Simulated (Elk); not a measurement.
## Zn in Elk: convergence with k mesh

Zn:

```
Zn
1.0
     0.00000    1.96478    1.96478
     1.96478    0.00000    1.96478
     1.96478    1.96478    0.00000
Zn
1
Direct
  0.00000 0.00000 0.00000
```

This isn't the form of Zn at room conditions, which is hcp.

```yaml
Program: Elk 11.2.3 (patched build)
Task: convergence study
Functional: PBE
Potentials_or_basis: APW+lo
rgkmax: 8
k_mesh: 2 × 2 × 2
Occupations: fermi-dirac, width 0.05 eV
Spin: no spin polarisation
```

These are the settings of the first run; the series varies k mesh, with any setting tied to it.

Hardware: 4 threads of Intel(R) Xeon(R) Platinum 8488C (Sapphire Rapids), on a shared host.

```csv
k mesh,"energy less the tightest run, at zero smearing (meV/atom)",SCF cycles,CPU time (s),peak memory (GiB)
2 × 2 × 2,1650.19,18,3.9,0.07
4 × 4 × 4,-210.83,17,4.2,0.07
6 × 6 × 6,138.68,16,4.9,0.07
8 × 8 × 8,7.89,17,6.8,0.08
10 × 10 × 10,2.61,17,9,0.08
12 × 12 × 12,10.92,17,12,0.08
14 × 14 × 14,-6.28,17,15,0.08
17 × 17 × 17,0.00,17,23,0.09
```

Not settled before the last step: the energy (to 1 meV/atom). Meshes of other sizes hit other points, so gaps and Fermi surfaces needn't settle smoothly. The tightest run that finished is the yardstick and may itself not be fully converged.
